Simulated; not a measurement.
Space group I4/mcm (No. 140). a = 6.501 Å, b = 6.501 Å, c = 5.238 Å, α = 90.00°, β = 90.00°, γ = 90.00°
```tsv
atom	site	symmetry	x	y	z
Zr	8h	m.2m	0.1633	0.6633	0.5000
Ni	4a	422	0.0000	0.0000	0.7500
```

Equation of state of this Zr$_{2}$Ni structure (not necessarily the ground state), with shape and atoms relaxed at each volume where symmetry leaves them free. It has no gap at any of these volumes. The calculation used an electronic-structure code, DFT PBE, scalar-relativistic, plane waves, PAW.

Cutoff 420 eV; k points 10×10×10 on the computed 6-atom cell (Γ-centred); Gaussian smearing, width 0.10 eV; no spin polarisation.

```json
{"V (Å³/atom)": "16.789", "E − E(largest V) (meV/atom)": "5.75", "P (GPa)": "13.45"}
{"V (Å³/atom)": "17.342", "E − E(largest V) (meV/atom)": "-31.53", "P (GPa)": "8.29"}
{"V (Å³/atom)": "17.896", "E − E(largest V) (meV/atom)": "-52.24", "P (GPa)": "3.84"}
{"V (Å³/atom)": "18.449", "E − E(largest V) (meV/atom)": "-58.60", "P (GPa)": "0.00"}
{"V (Å³/atom)": "19.003", "E − E(largest V) (meV/atom)": "-52.60", "P (GPa)": "-3.33"}
{"V (Å³/atom)": "19.556", "E − E(largest V) (meV/atom)": "-36.03", "P (GPa)": "-6.16"}
{"V (Å³/atom)": "20.294", "E − E(largest V) (meV/atom)": "0.00", "P (GPa)": "-9.35"}
```

Task: Fit a third-order Birch–Murnaghan equation to E(V).

Result: V0 = 18.44 Å³/atom, B0 = 119 GPa, B0' = 4.0.

Spin polarisation was left out, and a magnetic state may lie lower.

Cost: 7 runs of about 18 core-minutes in all, on Intel Xeon Platinum 8259CL (Skylake/Cascade Lake) (shared hosts).